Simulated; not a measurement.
# Si on a Ni site + Ni on a Si site in GdSi2Ni

Level of theory: PBE, collinear spin, scalar-relativistic; plane waves to 420 eV (PAW set soft_2), k-mesh 4×4×3 shifted by half a step.

The relaxed host crystal (no gap at this level of theory):

```
CELL_PARAMETERS angstrom
2.02465 -8.20286 0.00000
2.02465 8.20286 0.00000
0.00000 0.00000 4.00266
ATOMIC_POSITIONS crystal
Gd 0.89405 0.10595 0.75000
Gd 0.10595 0.89405 0.25000
Ni 0.67907 0.32093 0.75000
Ni 0.32093 0.67907 0.25000
Si 0.54031 0.45969 0.75000
Si 0.45969 0.54031 0.25000
Si 0.24965 0.75035 0.75000
Si 0.75035 0.24965 0.25000
```

Supercell of 16 atoms, rows of the matrix [[-1,-1,-1],[-1,-1,1],[-1,0,0]] times the cell vectors; Si on a Ni site at (0.679, 0.321, 0.750); Ni on a Si site at (0.540, 0.460, 0.750) in fractions of the cell above. Atoms are relaxed at the host's cell, from a start shaken by 0.03 Å near the defect.

Distances from the Si atom (Å), by shell of the perfect crystal:

```
shell  perfect crystal    relaxed, charge 0
 1 Ni             2.28                 2.19
 4 Si             2.33  2.52 (2.51 to 2.53)
```

```
charge  moment of the cell (μB)  gap of the cell on the mesh (eV)
     0                    28.40                              0.00
```

At charge 0 the unpaired electrons sit on atoms with moments (μB): 4 Gd of 6.97.

Formation energy of the neutral defect: 0.86 eV; no atoms are exchanged with the outside, so it hangs on no chemical potential.

Caveats: Gd without a U keeps its half-filled shell, but its 4f levels lie too near the Fermi level; open f or d shells may hold a state above the lowest; small supercell, so energies and levels can be off by tenths of an eV; one random start near the defect, so other minima are possible.

Wall-clock times, where recorded: PBE single point (16 atoms), 24 s; PBE cell relaxation (8 atoms), 2.3 min; PBE relaxation (16 atoms), 4.7 min. They ran on 8 threads of Arm Neoverse V1. Launch command: `dft run input.yaml --threads 8 --pin off --max-ram 14336MiB --backend cpu --events-out ev --progress --plain --runs-dir out`. The times give a sense of scale, and aren't a controlled comparison. The machines were shared with other jobs. The program was a development build.
